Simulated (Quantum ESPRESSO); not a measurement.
NbC (Niobocarbide) under changes of volume

One of the cells (11.158 Å³/atom); the others are scaled copies at fixed shape and fractional positions:

```xyz
2
Lattice="0.0000 2.2346 2.2346 2.2346 0.0000 2.2346 2.2346 2.2346 0.0000" Properties=species:S:1:pos:R:3 pbc="T T T"
Nb    0.0000    0.0000    0.0000
C     2.2346    2.2346    2.2346
```

```yaml
Program: Quantum ESPRESSO 7.5
Functional: PBEsol
Potentials_or_basis: PseudoDojo 0.4.1 SR PBEsol standard
Cutoff: 1116 eV
Density_cutoff: 4463 eV
k_mesh: 10 × 10 × 10
Occupations: fermi-dirac, width 0.05 eV
Spin: no spin polarisation
```

| volume (Å³/atom) | energy over the lowest point (meV/atom) | pressure (GPa) |
| --- | --- | --- |
| 10.488 | ? | ? |
| 10.711 | 8.72 | 9.8 |
| 10.934 | 0.00 | 2.7 |
| 11.158 | 0.72 | -3.8 |
| 11.381 | 9.94 | -9.5 |
| 11.604 | 26.80 | -14.7 |
| 11.827 | 50.53 | -19.4 |

What does the run at 10.488 Å³/atom give?

Energy over the lowest point 27.93 meV/atom; pressure 17.7 GPa.

Worked out: A Birch-Murnaghan fit of order 3 (a polynomial in V^(-2/3)) to the other rows has its minimum at 11.03 Å³/atom with B0 = V·E''(V) = 320 GPa and B' = 4.2. It gives 27.92 meV/atom at 10.488 Å³/atom, against the run's 27.93, and -dE/dV = 17.8 GPa, against 17.7.

Energies are extrapolated to zero smearing.

Run times: 7 timed runs behind this (PBEsol single point; inputs of 2 atoms) needed 18 to 26 s of wall time each (median 22 s), on one thread of Arm Neoverse V2. Launch command: `OMP_NUM_THREADS=1 pw.x -in pw.in > pw.out`. The hosts were shared with other jobs, which can slow a run.
